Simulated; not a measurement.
Input and command of a plane-wave DFT calculation:

```yaml
crystal:
  lattice:
    - [3.232, 0.0, 0.0]
    - [0.0, 3.863, 0.0]
    - [0.0, 0.0, 8.36]
  atoms:
    - { symbol: Cr, position: [0.5, 0.5, 0.102], spin: 3.0 }
    - { symbol: Cr, position: [0.0, 0.0, 0.898], spin: 3.0 }
    - { symbol: Br, position: [0.0, 0.5, 0.32] }
    - { symbol: Br, position: [0.5, 0.0, 0.68] }
    - { symbol: O, position: [0.0, 0.5, 0.965] }
    - { symbol: O, position: [0.5, 0.0, 0.035] }
basis:
  ecutwfc: 420
kpoints:
  mp_grid: { grid: [6, 6, 2] }
hamiltonian:
  xc: pbe
scf:
  occupations: { method: gaussian, width: 0.1 }
  lower_state_search: "off"
output:
  forces: true
  stress: true
  eigenvalues: true
  populations: true
magnetization:
  spin_polarized: true
```

```bash
dft run input.yaml --threads 1 --pin off --max-ram 2560MiB --backend cpu --events-out ev --progress --plain --runs-dir out
```

Processor: Intel(R) Xeon(R) Platinum 8488C (Sapphire Rapids), 1 thread, on a host shared with other jobs.

Estimate time, memory and problem size.

About 12 s on 1 thread of Intel(R) Xeon(R) Platinum 8488C (Sapphire Rapids) (shared host), peak memory 0.53 GiB. It solves 36 bands at 32 k points (the mesh reduced by symmetry) with about 2061 plane waves, in 11 SCF iterations.
